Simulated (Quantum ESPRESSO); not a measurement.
The system is CdCl2.

```
CELL_PARAMETERS angstrom
1.92500 1.11140 5.82000
-1.92500 1.11140 5.82000
0.00000 -2.22280 5.82000
ATOMIC_POSITIONS crystal
Cd 0.00000 0.00000 0.00000
Cl 0.75000 0.75000 0.75000
Cl 0.25000 0.25000 0.25000
```

```yaml
Program: Quantum ESPRESSO 7.5
Task: single point
Functional: PBE
Potentials_or_basis: SSSP 1.3 efficiency PBE
Cutoff: 816 eV
Density_cutoff: 6531 eV
k_mesh: 8 × 8 × 8
Occupations: fermi-dirac, width 0.05 eV
Spin: no spin polarisation
```

On this cell: pressure 1.6 GPa; largest force 0.070 eV/Å; band gap on the k mesh 3.40 eV, indirect (least direct gap 3.62 eV).

The same run follows on a disturbed copy (atoms moved at random, drawn with an rms of 0.05 Å):

```xyz
3
Lattice="1.9250 1.1114 5.8200 -1.9250 1.1114 5.8200 0.0000 -2.2228 5.8200" Properties=species:S:1:pos:R:3 pbc="T T T"
Cd    0.0063   -0.0031    0.0255
Cl    0.0317   -0.0190   13.0789
Cl   -0.0187   -0.0318    4.3478
```

Q: What does the disturbed cell give?

A: The energy moves by +2.6 meV/atom; pressure 1.6 GPa; largest force 0.281 eV/Å; band gap on the k mesh 3.38 eV, indirect (least direct gap 3.58 eV).

Forces in eV/Å, atoms in the order of the input:
```
Cd   0.021 -0.075 -0.270
Cl  -0.061  0.030  0.068
Cl   0.040  0.045  0.201
```

Stress tensor (GPa, compression positive):
```
 1.72 -0.06 -0.26
-0.06  1.68 -0.04
-0.26 -0.04  1.44
```

Caveats: the cell's inner coordinates are idealised or old, which leaves forces on the atoms.

A k mesh can miss the band edges.

Of two timed runs behind this (PBE single point; inputs of 3 atoms), the shorter took 4 min of wall time and the longer 15 min, on one thread of Arm Neoverse V1. Launch command of the longer: `OMP_NUM_THREADS=1 pw.x -in pw.in > pw.out`. The hosts were shared, so the times are rough.
